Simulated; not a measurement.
LaAg:

```
La Ag
1.0
     3.76000    0.00000    0.00000
     0.00000    3.76000    0.00000
     0.00000    0.00000    3.76000
La Ag
1 1
Direct
  0.50000 0.50000 0.50000
  0.00000 0.00000 0.00000
```

A run of the program on this cell left the log below. Logs are shortened: lines on timing, memory, paths and dates and some standing lists are left out, and cuts for length are marked.

```text
Warning: RAYON_NUM_THREADS=2 ignored (pool sized by the plan → 2); use --threads N
Engine: dft, aarch64-unknown-linux-gnu
Pseudopotentials: kind: paw
Pseudopotential: La, paw, valence charge 11, recommended cutoff 420 eV (normal), La.paw
Pseudopotential: Ag, paw, valence charge 19, recommended cutoff 420 eV (normal), Ag.paw
Functional definition: RPBE
  parameter kappa = 0.804
  parameter beta = 0.06672455060314922
  exchange = rpbe_x(kappa = kappa, mu = beta*pi^2/3)
  correlation = pbe_c(beta = beta)
Crystal: 2 atoms, lattice volume = 53.157 Å³
Basis set: ecut = 420 eV, 1021 PW (Γ), exchange–correlation on 54×54×54 points (8 copies of the dense FFT grid, shifted against one another)
Bands: 19, of which v1, the nominal top of the filled ones, is band 15 counted from 1 (14 counted from 0)
Symmetry: 48 space group operations
Space group: Pm-3m (ITA 221), of the structure as read, at distance tolerance 3.8e-5 Å
k-points: 20 of 343
Non-local potential: La, projectors of the file, l = 0: 3, l = 1: 2, l = 2: 2, l = 3: 3
Non-local potential: Ag, projectors of the file, l = 0: 3, l = 1: 2, l = 2: 2, l = 3: 1
PAW form: soft (Blöchl's): semilocal exchange-correlation on the pseudo side does not see the compensation charge
PAW frozen core: La, regenerated for the run's functional, and the local potential with it (the file was generated under x = pbe(κ = 0.804, μ = 0.2195149727645171), c = pbe(β = 0.06672455060314922))
PAW frozen core: Ag, regenerated for the run's functional, and the local potential with it (the file was generated under x = pbe(κ = 0.804, μ = 0.2195149727645171), c = pbe(β = 0.06672455060314922))
PAW one-centre angular grid: La, 590 points (default); XC on 64 Gauss nodes
PAW one-centre angular grid: Ag, 590 points (default); XC on 64 Gauss nodes
Initial density: superposition of atomic densities (neutral atoms: chi_scale 0, normalization atom), corrected by the library's trained network
Initial wavefunctions: pseudopotential atomic-orbital guess
Functional: x = rpbe, c = pbe(β = 0.06672455060314922)
SCF iter   1: F=—  HF=-13858.765654 eV  |F-HF|=—  |Δ(HF+E_count)|=         —  Δρ=2.80e-3  dr2=4.76e-3  ethr=1.77e-3  ⟨swp⟩=3.4  Hψ=1436  notcnv=0
preconditioner: auto → Kerker (q_TF=auto, 2.480 Å⁻¹)  [metal: Δε(μ)=0.087 eV  Ē_g=8.976 eV  σ=0.050 eV  W_gap=0.41  n_scr=18 (ndim 8)  ℏωp=22.8 eV  f_vac=0.000  D(μ)=2.34/eV (n_scr^D=18)]
SCF iter   2: F=—  HF=-13858.765067 eV  |F-HF|=—  |Δ(HF+E_count)|=   5.87e-4  Δρ=1.03e-3  dr2=3.68e-4  ethr=1.59e-5  ⟨swp⟩=2.2  Hψ=830  notcnv=0
[... 55 lines left out ...]
Free energy (F): -13858.845855 eV
Harris-Foulkes:  -13858.845855 eV  (|F-HF|=4.00e-11)
Internal energy: -13858.823364 eV  (E = F + TS)
E sigma→0 (E₀):  -13858.834609 eV
Entropy (-TS):   -0.022491 eV (-11.245 meV/atom)
Fermi energy:    12.190524 eV
--- Per-component energies (eV) ---
  E_band       = -374.352168
  E_kinetic    = 717.348608
  E_local      = -3454.717474  (includes V_loc(G=0)·N_el)
  E_nonlocal   = 172.158639
  E_hartree    = 1522.497841
  E_xc         = -324.016482
  E_vxc        = -381.225083  (∫ρ·V_xc dr)
  E_paw        = -9334.654597  (= ΣΔE_a)
  E_vpaw       = -472.912927  (= ΣTr[D̂ρ^β])
  E_aug_tail   = 0.000327  (compensation charges beyond the density's cutoff)
  E_ewald      = -3157.273422
  E_core_change = -0.166803  (= ΣΔE_core)
  E_smearing   = -0.022491  (= −TS)
  E_closure    = 0.000000  (closes the sum)
  Σ components = -13858.845855   (vs F -13858.845855, Δ=0.00e0)
--- Forces (eV/Å), atoms counted from 1 ---
  atom   1  La    -0.00000000     0.00000000    -0.00000000
  atom   2  Ag    -0.00000000    -0.00000000     0.00000000
  max |Σ_I F_I| component: 3.48e-30 eV/Å
--- Stress (GPa, compression-positive) ---
       -0.013478      -0.000000       0.000000
       -0.000000      -0.013478       0.000000
        0.000000       0.000000      -0.013478
  P = ⅓ Tr σ = -0.0135 GPa (-0.135 kbar)
--- Band table (eV; the first three rows and the last of 20) ---
  k-point 0: bands = ["-80.0554", "-43.5136", "-43.5136", "-43.5136", "-21.1347", "-4.5618", "-4.5618", "-4.5618", "7.1547", "7.1647", "7.1647", "7.6935", "7.6935", "7.6935", "12.3301", "12.3301", "13.4896", "13.4896", "13.4896"]
  k-point 1: bands = ["-80.0554", "-43.5139", "-43.5135", "-43.5135", "-21.1265", "-4.6776", "-4.5535", "-4.5535", "7.2005", "7.2671", "7.4608", "7.6867", "7.6867", "7.7021", "12.2974", "12.4400", "13.3962", "13.4911", "13.4911"]
  k-point 2: bands = ["-80.0554", "-43.5145", "-43.5135", "-43.5135", "-21.1080", "-4.9255", "-4.5348", "-4.5348", "7.2838", "7.4913", "7.6737", "7.6737", "7.7213", "8.2868", "12.1499", "12.2186", "13.3242", "13.4789", "13.4909"]
  k-point 19: bands = ["-80.0553", "-43.5148", "-43.5148", "-43.5148", "-21.0155", "-4.9615", "-4.9605", "-4.9605", "7.5239", "7.5862", "7.5862", "7.9735", "7.9735", "10.3753", "10.8859", "10.8859", "12.6909", "13.5125", "13.5125"]
--- Relaxed structure (4 steps of the walk, 4 accepted, 1 SCFs on fresh bases) ---
  F+E_penalty+E_count = -13858.84585457 eV   max|allowed force component| = 2.005e-30 eV/Å   (the final SCF, on the basis selected at the relaxed cell)
  cell:  # Å, volume = 58.5477 Å³
    - [3.883021896216938, 2.230868852248548e-33, 3.209883240645393e-35]
    - [2.230868852248548e-33, 3.883021896216938, 3.209883240645393e-35]
    - [6.419766481290786e-35, 0.0, 3.883021896216938]
  atoms:
    - { symbol: La, position: [0.5, 0.5, 0.5] }
    - { symbol: Ag, position: [2.0488616429651445e-34, -6.829538809883766e-35, -6.829538809883814e-35] }
```

Question: Write the input and the command behind it.

Answer: Relaxation of cell and atoms with RPBE, no spin polarisation. The files as run (others can give the same):

input.yaml
```yaml
crystal:
  lattice:
    - [3.76, 0.0, 0.0]
    - [0.0, 3.76, 0.0]
    - [0.0, 0.0, 3.76]
  atoms:
    - { symbol: La, position: [0.5, 0.5, 0.5] }
    - { symbol: Ag, position: [0.0, 0.0, 0.0] }
hamiltonian:
  xc: rpbe
  pseudopotentials: { kind: paw }
kpoints:
  mp_grid: { grid: [7, 7, 7] }
scf:
  occupations: { method: fermi_dirac, width: 0.05 }
output:
  forces: true
  stress: true
  eigenvalues: true
relax:
  f_tol: 0.01
  max_steps: 40
  cell: { stress_tol: 0.05 }
```

Potentials or basis: built-in PAW.
Launch:
```bash
$ dft run input.yaml --threads 2 --pin off --max-ram 5632MiB --backend cpu --events-out ev --progress --plain --runs-dir out
```

Caveat: the plane-wave basis is chosen anew once the cell has moved, so the energies of steps on either side of that aren't comparable; the PAW data sets come from PBE, with cores solved anew for the run's functional, which leaves a small shift of forces and pressure.

The RPBE cell relaxation behind this (2 atoms in its input) took 3.7 s of wall time on 2 threads of Arm Neoverse V2, with a peak memory of 0.34 GiB. The host was shared, so the time is rough. The program was a development build.
